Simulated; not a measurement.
# In under compression and expansion

```cif
data_structure
_symmetry_space_group_name_H-M 'I4/mmm'
_symmetry_Int_Tables_number 139
_cell_length_a 3.2595
_cell_length_b 3.2595
_cell_length_c 4.9858
_cell_angle_alpha 90.000
_cell_angle_beta 90.000
_cell_angle_gamma 90.000
_cell_volume 52.97
loop_
_atom_site_label
_atom_site_type_symbol
_atom_site_symmetry_multiplicity
_atom_site_Wyckoff_symbol
_atom_site_fract_x
_atom_site_fract_y
_atom_site_fract_z
_atom_site_occupancy
In1 In 2 a 0.00000 0.00000 0.00000 1
```

The runs use the primitive cell with vectors (-1.630, 1.630, 2.493), (1.630, -1.630, 2.493), (1.630, 1.630, -2.493) Å, to which the k mesh refers.

Structure from Materials Project entry mp-1055994 (possibly hypothetical), not relaxed further.

Spin–orbit coupling is left out, though it moves levels of the heavy atoms by tenths of an eV or more.

All numbers are computed: DFT, r2SCAN, all-electron LAPW, scalar-relativistic; DFT, r2SCAN, PAW with the program's default frozen-core files, scalar-relativistic.

For LAPW: a Γ-centred 14×14×14 k mesh, Fermi–Dirac smearing of 0.03 eV, basis error target 1 meV/atom, no spin polarisation. PAW takes a cutoff of 500 eV at this cell (files made with PBE, cores remade for this functional). The runs share mesh, smearing and spin set-up. Plane-wave (PAW) pressures include the program's estimate of the Pulay term.

The cell above is scaled evenly, with fractional coordinates and shape held.

```json
{"V/V(cell)": "0.9405", "V (Å³/atom)": "24.909", "P, LAPW (GPa)": "2.58", "P, PAW (GPa)": "2.56"}
{"V/V(cell)": "0.9700", "V (Å³/atom)": "25.690", "P, LAPW (GPa)": "0.97", "P, PAW (GPa)": "0.96"}
{"V/V(cell)": "1.0000", "V (Å³/atom)": "26.485", "P, LAPW (GPa)": "-0.38", "P, PAW (GPa)": "-0.39"}
{"V/V(cell)": "1.0300", "V (Å³/atom)": "27.279", "P, LAPW (GPa)": "-1.50", "P, PAW (GPa)": "-1.51"}
{"V/V(cell)": "1.0600", "V (Å³/atom)": "28.074", "P, LAPW (GPa)": "-2.43", "P, PAW (GPa)": "-2.43"}
```

Task: What do Birch–Murnaghan fits to the pressures give?

Result: LAPW: V0 = 26.25 Å³/atom, B0 = 43 GPa, B0′ = 5.2; PAW: V0 = 26.24 Å³/atom, B0 = 43 GPa, B0′ = 5.2.

PAW's V0 lies -0.02 % from the all-electron value and its B0 -0.1 %. With shape and internal coordinates held, B0 is an upper bound to the relaxed modulus.

Cost: 10 timed runs behind this took 10 to 23 s of wall time each (median 19 s), on one thread of Arm Neoverse V1. Launch command: `dft run input.yaml --threads 1 --pin off --max-ram 2048MiB --backend cpu --events-out ev --progress --plain --runs-dir out`. The hosts were shared with other jobs. The program was a development build.
